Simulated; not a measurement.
Geometry optimisation: input, command and trajectory.

```yaml
crystal:
  lattice:
    - [2.9209999115, 0.0, 0.0]
    - [-1.4604999557, 2.5296601278, 0.0]
    - [0.0, 0.0, 10.459]
  atoms:
    - { symbol: Li, position: [0.0, 0.0, 0.0] }
    - { symbol: Li, position: [0.0, 0.0, 0.5] }
    - { symbol: Nb, position: [0.3333333333, 0.6666666667, 0.75] }
    - { symbol: Nb, position: [0.6666666667, 0.3333333333, 0.25] }
    - { symbol: O, position: [0.3333333333, 0.6666666667, 0.1285] }
    - { symbol: O, position: [0.6666666667, 0.3333333333, 0.6285] }
    - { symbol: O, position: [0.3333333333, 0.6666666667, 0.3715] }
    - { symbol: O, position: [0.6666666667, 0.3333333333, 0.8715] }
basis:
  ecutwfc: 420
kpoints:
  mp_grid: { grid: [6, 6, 2] }
hamiltonian:
  xc: pbe
scf:
  occupations: { method: gaussian, width: 0.1 }
  lower_state_search: "off"
output:
  forces: true
  stress: true
  eigenvalues: true
relax:
  adjacent_minimum: "off"
  f_tol: 0.04
  max_steps: 70
  cell: { stress_tol: 0.4 }
```

```bash
dft run input.yaml --threads 1 --pin off --max-ram 2560MiB --backend cpu --events-out ev --progress --plain --runs-dir out
```

All numbers below come from DFT PBE, scalar-relativistic, plane waves, PAW.

Of 5 frames 5 are shown, positions in Å and forces in eV/Å; the SCF threshold varies from step to step. Steps run on the plane waves of an earlier cell, with a Pulay correction in the pressure. The basis is chosen afresh for the last frame, the zero of the energies, and at times for earlier ones too; energy and pressure step there, also at an unchanged geometry.

```xyz
8
Lattice="2.9210 0.0000 0.0000 -1.4605 2.5297 0.0000 0.0000 0.0000 10.4590" Properties=species:S:1:pos:R:3:forces:R:3 pbc="T T T" step=1 free_energy_over_end_meV_per_atom=18.19 pressure_GPa=6.64
Li    0.0000    0.0000    0.0000    0.0000    0.0000    0.0000
Li    0.0000    0.0000    5.2295    0.0000    0.0000    0.0000
Nb    0.0000    1.6864    7.8442    0.0000    0.0000    0.0000
Nb    1.4605    0.8432    2.6147    0.0000    0.0000    0.0000
O     0.0000    1.6864    1.3440    0.0000    0.0000   -1.3142
O     1.4605    0.8432    6.5735    0.0000    0.0000   -1.3142
O     0.0000    1.6864    3.8855    0.0000    0.0000    1.3142
O     1.4605    0.8432    9.1150    0.0000    0.0000    1.3142
8
Lattice="2.8972 0.0000 0.0000 -1.4486 2.5090 0.0000 0.0000 0.0000 10.7073" Properties=species:S:1:pos:R:3:forces:R:3 pbc="T T T" step=2 free_energy_over_end_meV_per_atom=4.12 pressure_GPa=0.57
Li    0.0000    0.0000    0.0000    0.0000    0.0000    0.0000
Li    0.0000    0.0000    5.3537    0.0000    0.0000    0.0000
Nb    0.0000    1.6727    8.0305    0.0000    0.0000    0.0000
Nb    1.4486    0.8363    2.6768    0.0000    0.0000    0.0000
O     0.0000    1.6727    1.3291    0.0000    0.0000    0.1372
O     1.4486    0.8363    6.6828    0.0000    0.0000    0.1372
O     0.0000    1.6727    4.0245    0.0000    0.0000   -0.1372
O     1.4486    0.8363    9.3782    0.0000    0.0000   -0.1372
8
Lattice="2.9296 0.0000 0.0000 -1.4648 2.5371 0.0000 0.0000 0.0000 10.5139" Properties=species:S:1:pos:R:3:forces:R:3 pbc="T T T" step=3 free_energy_over_end_meV_per_atom=0.75 pressure_GPa=-1.30
Li    0.0000    0.0000    0.0000    0.0000    0.0000    0.0000
Li    0.0000    0.0000    5.2570    0.0000    0.0000    0.0000
Nb    0.0000    1.6914    7.8854    0.0000    0.0000    0.0000
Nb    1.4648    0.8457    2.6285    0.0000    0.0000    0.0000
O     0.0000    1.6914    1.3001    0.0000    0.0000    0.0485
O     1.4648    0.8457    6.5570    0.0000    0.0000    0.0485
O     0.0000    1.6914    3.9569    0.0000    0.0000   -0.0485
O     1.4648    0.8457    9.2139    0.0000    0.0000   -0.0485
8
Lattice="2.9207 0.0000 0.0000 -1.4604 2.5294 0.0000 0.0000 0.0000 10.5306" Properties=species:S:1:pos:R:3:forces:R:3 pbc="T T T" step=4 free_energy_over_end_meV_per_atom=0.24 pressure_GPa=-0.07
Li    0.0000    0.0000    0.0000    0.0000    0.0000    0.0000
Li    0.0000    0.0000    5.2653    0.0000    0.0000    0.0000
Nb    0.0000    1.6863    7.8980    0.0000    0.0000    0.0000
Nb    1.4604    0.8431    2.6327    0.0000    0.0000    0.0000
O     0.0000    1.6863    1.3038    0.0000    0.0000   -0.0025
O     1.4604    0.8431    6.5691    0.0000    0.0000   -0.0025
O     0.0000    1.6863    3.9615    0.0000    0.0000    0.0025
O     1.4604    0.8431    9.2268    0.0000    0.0000    0.0025
8
Lattice="2.9207 0.0000 0.0000 -1.4604 2.5294 0.0000 0.0000 0.0000 10.5306" Properties=species:S:1:pos:R:3:forces:R:3 pbc="T T T" step=5 free_energy_over_end_meV_per_atom=0.00 pressure_GPa=-0.03
Li    0.0000    0.0000    0.0000    0.0000    0.0000    0.0000
Li    0.0000    0.0000    5.2653    0.0000    0.0000    0.0000
Nb    0.0000    1.6863    7.8980    0.0000    0.0000    0.0000
Nb    1.4604    0.8431    2.6327    0.0000    0.0000    0.0000
O     0.0000    1.6863    1.3038    0.0000    0.0000   -0.0023
O     1.4604    0.8431    6.5691    0.0000    0.0000   -0.0023
O     0.0000    1.6863    3.9615    0.0000    0.0000    0.0023
O     1.4604    0.8431    9.2268    0.0000    0.0000    0.0023
```

It took 12 s on 1 thread of Arm Neoverse V1, on a shared host, peak memory 0.35 GiB.

The k mesh is coarse.